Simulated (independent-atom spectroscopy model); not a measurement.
Peak areas are calculated for a homogeneous solid (computed cross sections, dipole angular factors, TPP-2M paths, tabulated binding energies of the elements, no chemical shifts). The TPP-2M gap parameter is set to 0, which shortens the paths if the solid is an insulator. Listed are full shells bound by more than 14 eV, with kinetic energy above 150 eV and area above 1 % of the strongest (a doublet is listed only if both partners pass the cuts on binding and kinetic energy, and then whole if its stronger partner passes 1 %); Auger lines and the 2s levels of N, O and F are left out, and shallow levels are bands in real solids. Conditions: photon energy 1486.7 eV, 54.7° between source and analyser; density 2.69 g/cm³.

Question: Every element of the compound shows at least one peak. Which elements are present, and in what ratio?

```csv
binding energy (eV),relative intensity
30.5,5.7
63.5,12.2
162.5,10.0
163.6,5.1
230.9,12.6
532.0,82.0
685.4,27.3
1070.8,100.0
```

In this model the signal per atom, relative to the largest, is 1.00 for the peak at 1070.8, 0.377 for the peak at 230.9, 0.615 for the peak at 532.0, 0.818 for the peak at 685.4.

Answer: Na₃SO₄F. Assignments: 30.5 Na 2p, 63.5 Na 2s, 162.5 S 2p3/2, 163.6 S 2p1/2, 230.9 S 2s, 532.0 O 1s, 685.4 F 1s, 1070.8 Na 1s. Intensity over signal per atom gives Na 100.0/1.00 ≈ 100, S 12.6/0.377 ≈ 33, O 82.0/0.615 ≈ 130, F 27.3/0.818 ≈ 33, in the ratio 3 : 1 : 4 : 1.
